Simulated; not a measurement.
# Defect calculation, host KNbO3

Theory: DFT PBE, scalar-relativistic, plane waves, PAW. Settings: 420 eV cutoff, 2×2×2 k-mesh, Gaussian smearing of 0.01 eV, collinear spin.

Host crystal, relaxed:

```yaml
crystal:
  lattice:
    - [3.99308, 0.00000, 0.00000]
    - [0.00000, 3.99308, 0.00000]
    - [0.00000, 0.00000, 4.22059]
  atoms:
    - { symbol: K, position: [0.50000, 0.50000, 0.50650] }
    - { symbol: Nb, position: [0.00000, 0.00000, 0.02429] }
    - { symbol: O, position: [0.50000, 0.00000, 0.97260] }
    - { symbol: O, position: [0.00000, 0.50000, 0.97260] }
    - { symbol: O, position: [0.00000, 0.00000, 0.45881] }
```

Supercell of 40 atoms, rows in host cell vectors: 0 0 -2; 2 0 -1; 0 -2 -1. Atoms relax at the host's cell, keeping the symmetry that the supercell leaves at the site. The cell is small, so energies carry finite-size errors of tenths of an eV. The host's Kohn–Sham gap is 1.59 eV. Atoms are taken from and returned to the elements' standard states.

The defect is a foreign atom on a K site at (0.500, 0.500, 0.507) of the host cell.

```json
{"charge": "0", "E_f at the valence band top (eV)": "3.63", "moment (μB)": "3.50", "largest move (Å)": "1.32", "atoms near the site": "4 O at 2.06 Å"}
```

Fractional moments come from partly filled bands of the small cell.

Problem. Which element is it? Judge by the nearest distance in charge 0 and covalent radii.
A. Y
B. Ti
C. Na
D. Fe
E. B

Solution. D. The nearest neighbour is O at 2.06 Å, and the summed covalent radii with O are 1.50 Å for B, 1.98 Å for Fe, 2.32 Å for Na, 2.26 Å for Ti, 2.56 Å for Y, so Fe fits best. Bonds can miss such sums by a tenth of an ångström or more.

Timing: 6 of the runs behind this took 4.4 s to 8.4 min of wall time each (median 11 s), on 1 to 4 threads of Arm Neoverse V1 or Intel Xeon 6975P-C (Granite Rapids), where recorded. Of these: PBE single point, 4.4 s on 4 threads; PBE relaxation, 8.4 min on 4 threads. Launch command of the longest: `dft run input.yaml --threads 4 --pin off --max-ram 6144MiB --backend cpu --events-out ev --progress --plain --runs-dir out`. This isn't a like-for-like benchmark. Some machines were shared, and the program was a development build.
